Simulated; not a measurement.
## Cd2SeS under changes of volume

One of the cells (28.023 Å³/atom); the others are scaled copies at fixed shape and fractional positions:

```xyz
4
Lattice="4.2977 0.0000 0.0000 -2.1488 3.7219 0.0000 0.0000 0.0000 7.0079" Properties=species:S:1:pos:R:3 pbc="T T T"
Cd    0.0000    2.4813    0.0676
Cd    0.0000    0.0000    3.4354
Se    0.0000    2.4813    4.3851
S     0.0000    0.0000    0.8576
```

The cell comes from a database or a generator and needn't be the stable form of this composition.

```yaml
Program: an electronic-structure code
Functional: LDA
Potentials_or_basis: all-electron LAPW, scalar-relativistic
Cutoff: 246 eV (chosen from the basis error)
Basis_error_allowed: 0.002 eV/atom
k_mesh: 7 × 7 × 4
Occupations: fermi-dirac, width 0.05 eV
Spin: no spin polarisation
```

```tsv
volume (Å³/atom)	energy over the lowest point (meV/atom)	pressure (GPa)	gap on the mesh (eV)	largest force (eV/Å)
26.342	0.00	-2.0	0.55	0.046
26.902	8.81	-3.0	0.50	0.036
27.463	21.11	-4.0	0.46	0.027
28.023	36.49	-4.8	0.41	0.023
28.584	54.60	-5.5	0.37	0.034
29.144	?	?	?	?
29.705	97.72	-6.7	0.29	0.058
```

**Question.** What does the run at 29.144 Å³/atom give?

**Answer.** Energy over the lowest point 75.11 meV/atom; pressure -6.2 GPa; gap on the mesh 0.33 eV; largest force 0.047 eV/Å.

Worked out: A Birch-Murnaghan fit of order 3 (a polynomial in V^(-2/3)) to the other rows has no minimum within the range. It gives 75.08 meV/atom at 29.144 Å³/atom, against the run's 75.11, and -dE/dV = -6.2 GPa, against -6.2. A straight line through the other rows of the gap, of slope -2.16 eV per unit of ln V (its deformation potential), gives 0.33 eV, against the run's 0.33.

Energies are extrapolated to zero smearing.

Spin-orbit coupling on Cd, Se is left out.

Run times: 7 timed runs behind this (LDA single point; inputs of 4 atoms) took 36 to 38 s of wall time each (median 36 s), on 2 threads of Arm Neoverse V1. Launch command: `dft run input.yaml --threads 2 --pin off --max-ram 8192MiB --backend cpu --events-out ev --progress --plain --runs-dir out`. The hosts were shared, and the program was a development build.
